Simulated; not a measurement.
Runs of the program on LaS. The cell holds a slab with vacuum, 4 atoms: a = 4.076 Å, b = 4.076 Å, c = 10.600 Å, α = 90.00°, β = 90.00°, γ = 90.00°.

| level | U | hubbard projectors | double counting | gap on the mesh (eV) | largest force (eV/Å) |
| --- | --- | --- | --- | --- | --- |
| r2SCAN | - | - | - | none | 0.05 |
| r2SCAN+U | La f U = 1 eV | ortho-atomic (the default) | fll (the default) | none | (b) |
| r2SCAN+U | La f U = 8 eV | ortho-atomic (the default) | fll (the default) | none | 0.26 |
| r2SCAN+U | La f U = 2 eV | ortho-atomic (the default) | fll (the default) | none | (a) |
| r2SCAN+U | La f U = 3 eV | ortho-atomic (the default) | fll (the default) | none | 0.15 |
| r2SCAN+U | La f U = 5 eV | ortho-atomic (the default) | fll (the default) | none | 0.20 |
| r2SCAN+U | La f U = 4 eV | ortho-atomic (the default) | fll (the default) | none | 0.18 |
| r2SCAN+U | La f U = 6 eV | ortho-atomic (the default) | fll (the default) | none | 0.22 |

Alike in all rows: task band structure; potentials or basis built-in PAW; no spin polarisation; cell as given; k mesh 7 × 7 × 3; cutoff (eV) 500; smearing fermi-dirac 0.05 eV.

**Question.** Estimate the missing entries.

**Answer.** (a) 0.12; (b) 0.09.

Caveats: the magnetic or orbital state may not be the lowest; spin-orbit coupling is left out, which moves the levels of the heavy elements; the PAW data sets come from PBE, with cores solved anew for the run's functional, which leaves a small shift of forces and pressure; U without spin polarisation on a metal has little footing (some runs).

A k mesh can miss the band edges, and the runs leave out spin-orbit coupling on La.

A gap of «none» marks a metal or a gap under the smearing width.

Wall times with 4 atoms in the input: r2SCAN+U band structure (7 runs), 15 to 23 s each; r2SCAN band structure, 20 s. They ran on 2 threads of Intel Xeon Platinum 8488C (Sapphire Rapids). Launch command: `dft run input.yaml --threads 2 --pin off --max-ram 5632MiB --backend cpu --events-out ev --progress --plain --runs-dir out`. This isn't a like-for-like benchmark. The hosts were shared, and the program was a development build.
